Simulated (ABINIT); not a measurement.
YN:

```
CELL_PARAMETERS angstrom
0.00000 2.43850 2.43850
2.43850 0.00000 2.43850
2.43850 2.43850 0.00000
ATOMIC_POSITIONS crystal
Y 0.00000 0.00000 0.00000
N 0.50000 0.50000 0.50000
```

Base run:

| Property | Result |
| --- | --- |
| Program | ABINIT 10.8.3 (patched build) |
| Functional | TB-mBJ |
| Potentials or basis | JTH PAW LDA v2.0 |
| Cutoff | 844 eV |
| k mesh | 9 × 9 × 9 |
| Occupations | fermi-dirac, width 0.05 eV |
| Spin | no spin polarisation |

Its results: band gap on the k mesh 1.22 eV, indirect (least direct gap 1.58 eV).

Question: The run is repeated on the same cell with these changes: functional from TB-mBJ to LDA; cutoff from 844 eV to 707 eV; fine-grid cutoff from 1442.2 eV to 1306.15 eV. What comes out?

Answer: Band gap on the k mesh 0.15 eV, indirect (least direct gap 0.55 eV).

Caveats: the constant c of TB-mBJ comes from the pseudo density here, which moves gaps by up to 0.3 eV between sets of potentials (some runs).

A k mesh can miss the band edges.

Not every run made on this cell is shown here.

Wall time of the runs with 2 atoms in the input: LDA band structure, 56 s; TB-mBJ band structure, 9.4 min. They ran on one thread of Intel Xeon Platinum 8259CL (Skylake/Cascade Lake). Launch command: `abinit run.abi > log 2>&1`. The times give a sense of scale, and aren't a controlled comparison. The hosts were shared with other jobs.
